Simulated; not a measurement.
Runs of the program on ScGa3. It takes space group Pm-3m (No. 221, cubic). Conventional cell: a = 4.095 Å, b = 4.095 Å, c = 4.095 Å, α = 90.00°, β = 90.00°, γ = 90.00°. Ga (site symmetry 4/mmm) has 8 Ga at 2.90 Å and 4 Sc at 2.90 Å as nearest neighbours. Sc (site symmetry m-3m) has 12 Ga at 2.90 Å as nearest neighbours.

```csv
level,gap on the mesh (eV),pressure (GPa),relaxed volume (Å³/atom)
PBEsol+D4,none,0.0,(a)
RPBE+D3(BJ),none,0.0,13.76
revPBE+D3(BJ),none,0.0,16.27
RPBE+D4,none,0.0,16.26
```

Alike in all rows: task relaxation of cell and atoms; potentials or basis built-in PAW; no spin polarisation; cell relaxed; k mesh 7 × 7 × 7; cutoff (eV) 420; smearing fermi-dirac 0.05 eV.

Task: Fill in the values left out.

Result: (a) 16.03.

Caveats: the plane-wave basis is chosen anew once the cell has moved, so the energies of steps on either side of that aren't comparable; pairwise dispersion overbinds metals, which lowers pressure and volume; the PAW data sets come from PBE, with cores solved anew for the run's functional, which leaves a small shift of forces and pressure; the volume moved by over 15 % (some runs); the volume moved by -20 % from the deposited cell, more than functionals usually miss (some runs).

A k mesh can miss the band edges, and the runs leave out spin-orbit coupling on Ga.

A gap of «none» marks a metal or a gap under the smearing width.

Wall times with 4 atoms in the input: RPBE+D4 cell relaxation, 8.4 s; PBEsol+D4 cell relaxation, 8.5 s; revPBE+D3(BJ) cell relaxation, 8.6 s; RPBE+D3(BJ) cell relaxation, 12 s. They ran on 2 threads of Arm Neoverse V2. Each time covers all that its run computed. The hosts were shared, and the program was a development build.
